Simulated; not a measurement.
**I₂ on several surfaces: where does it stick?**

Plane-wave DFT, PBE+D3(BJ), scalar-relativistic PAW potentials, cutoff 420 eV, no spin-orbit coupling; no spin polarisation. One I₂ on the relaxed slab of each surface, relaxed from 2 to 3 starts; the lowest end is kept. E_ads counts from the clean slab and the free molecule, negative is bound, no zero-point or thermal terms.

| surface | area per molecule (Å²) | slab thickness (Å) |
| --- | --- | --- |
| AlAs (F-43m)(111), top plane Al | 56 | 4.1 |
| TaC (Fm-3m)(100), top plane TaC | 40 | 4.4 |
| CaF₂ (Fm-3m)(110), top plane CaF2 | 42 | 5.8 |

Order the surfaces by binding, and say what becomes of the molecule.

| surface | E_ads (eV) | ends as | lowest atom over the slab (Å) |
| --- | --- | --- | --- |
| AlAs (F-43m)(111), top plane Al | -3.98 | I + I | 1.99 |
| TaC (Fm-3m)(100), top plane TaC | -3.72 | I + I | 2.75 |
| CaF₂ (Fm-3m)(110), top plane CaF2 | -0.69 | one piece | 2.07 |

What does that mean for selective growth or etching at 600 K?

Where it stays in one piece the residence time is τ = 10⁻¹³ s × exp(−E_ads/k_BT): CaF₂ (Fm-3m)(110), top plane CaF2 10^-7 s. Where it came apart without a barrier in the relaxation, the energy is that of a reaction, and the way back is recombination. The spread of 3.29 eV between the strongest and the weakest surface is 64 k_BT, which favours AlAs (F-43m)(111), top plane Al. Selectivity in a process also hangs on barriers, coverage, defects and the groups that really cover the surface; few starts were tried, so lower ends can exist.

Spin-orbit coupling, left out, matters for the members with heavy elements. Spin was left out for TaC (Fm-3m)(100), top plane TaC, where a magnetic state may lie lower. Slabs are thin, meshes coarse (errors of a tenth or two of an eV), and their faces ideal or simply closed, not reconstructed as in a reactor.

Cost: about 190 core-minutes for the runs cited, on Intel Xeon Platinum 8259CL (Skylake/Cascade Lake), Arm Neoverse V2, Intel Xeon 6975P-C (Granite Rapids) (shared hosts).